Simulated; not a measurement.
# MoPbO4 (Wulfenite): further runs on the relaxed cell

The task here is to estimate one member of a computed series from the others.

Method: DFT PBE, scalar-relativistic, plane waves, PAW.

## The system as given

Symmetry: I4_1/a, No. 88, tetragonal system. Conventional cell: a = 5.510 Å, b = 5.510 Å, c = 12.309 Å, α = 90.00°, β = 90.00°, γ = 90.00°. Mo (site symmetry -4) has 4 O at 1.79 Å as nearest neighbours. Pb (site symmetry -4) is surrounded by 8 O at 2.66 to 2.68 Å. O (site symmetry 1) has 1 Mo at 1.79 Å as nearest neighbours.

As a file:

```cif
data_structure
_symmetry_space_group_name_H-M 'I4_1/a:1'
_symmetry_Int_Tables_number 88
_cell_length_a 5.5097
_cell_length_b 5.5097
_cell_length_c 12.3091
_cell_angle_alpha 90.000
_cell_angle_beta 90.000
_cell_angle_gamma 90.000
_cell_volume 373.67
loop_
_atom_site_label
_atom_site_type_symbol
_atom_site_symmetry_multiplicity
_atom_site_Wyckoff_symbol
_atom_site_fract_x
_atom_site_fract_y
_atom_site_fract_z
_atom_site_occupancy
Mo1 Mo 4 b 0.50000 0.00000 0.25000 1
Pb1 Pb 4 a 0.00000 0.50000 0.25000 1
O1 O 16 f 0.73465 0.86538 0.17001 1
```

It is the result of an earlier relaxation at this level (volume 15.57 Å³/atom; gap on the mesh: 2.86 eV).

Set-up of the first run:

Contents of input.yaml:

```yaml
crystal:
  lattice:
    - [-2.7270450222, 2.7270450222, 6.0923728911]
    - [2.7270450222, -2.7270450222, 6.0923728911]
    - [2.7270450222, 2.7270450222, -6.0923728911]
  atoms:
    - { symbol: Mo, position: [0.25, 0.75, 0.5] }
    - { symbol: Mo, position: [0.5, 0.5, 0.0] }
    - { symbol: Pb, position: [0.75, 0.25, 0.5] }
    - { symbol: Pb, position: [0.0, 0.0, 0.0] }
    - { symbol: O, position: [0.0353886304, 0.9046605193, 0.6000355782] }
    - { symbol: O, position: [0.6546605193, 0.554624941, 0.3692718888] }
    - { symbol: O, position: [0.304624941, 0.4353530522, 0.3999644218] }
    - { symbol: O, position: [0.1853530522, 0.2853886304, 0.6307281112] }
    - { symbol: O, position: [0.7146113696, 0.3453394807, 0.8999644218] }
    - { symbol: O, position: [0.0953394807, 0.695375059, 0.1307281112] }
    - { symbol: O, position: [0.445375059, 0.8146469478, 0.1000355782] }
    - { symbol: O, position: [0.5646469478, 0.9646113696, 0.8692718888] }
basis:
  ecutwfc: 420
kpoints:
  mp_grid: { grid: [6, 6, 6] }
hamiltonian:
  xc: pbe
scf:
  occupations: { method: gaussian, width: 0.02 }
output:
  forces: true
  stress: true
  eigenvalues: true
relax:
  adjacent_minimum: "off"
  f_tol: 0.01
  max_steps: 30
  cell: { stress_tol: 0.1, fix: [volume] }
```

The run is started by

```bash
$ dft run input.yaml --threads 4 --pin off --max-ram 10240MiB --backend cpu --events-out ev --progress --plain --runs-dir out
```

Steps of the session up to this table: Volume × 0.97; Point at V/V0 = 1.03; Volume × 0.94; Volume × 1.06; The cell scaled to 0.91 of its volume; The cell scaled to 1.10 of its volume; The cell scaled to 0.88 of its volume.

One table of the session follows, with a row left open; its other results are not shown here.

It belongs to the step «Energy against volume». 

```
volume (Å³/atom)  energy above the lowest point (meV/atom)  pressure (GPa)  gap on the mesh (eV)
          13.701                                      57.4           11.00                  2.18
          14.168                                      30.5            7.59                  2.39
          14.635                                         ?               ?                     ?
          15.103                                       3.0            2.14                  2.72
          15.570                                       0.0            0.01                  2.86
          16.037                                       2.6           -1.74                  2.97
          16.504                                      10.0           -3.23                  3.06
          17.127                                      25.8           -4.79                  3.15
```

Q: Estimate the row for volume (Å³/atom) = 14.635 from the others.

Worked estimate for «energy above the lowest point (meV/atom)». A straight line through the neighbours (14.168, 30.5) and (15.103, 3.0) gives 30.5 + (3.0 − 30.5) × (14.635 − 14.168) / (15.103 − 14.168) = 16.8; a parabola fitted to 4 rows on both sides gives 12.8.

**Answer.** energy above the lowest point (meV/atom): 12.8; pressure (GPa): 4.65; gap on the mesh (eV): 2.57. In «energy above the lowest point (meV/atom)» the line misses by +4.0 and the parabola by 0.0.

Wall time of the runs with 12 atoms in the input, where recorded: PBE fixed-volume relaxation (7 runs), 30 to 50 s each; PBE cell relaxation, 88 s. They ran on 4 threads of Arm Neoverse V1. The times give a sense of scale, and aren't a controlled comparison. The hosts were shared with other jobs. The program was a development build.
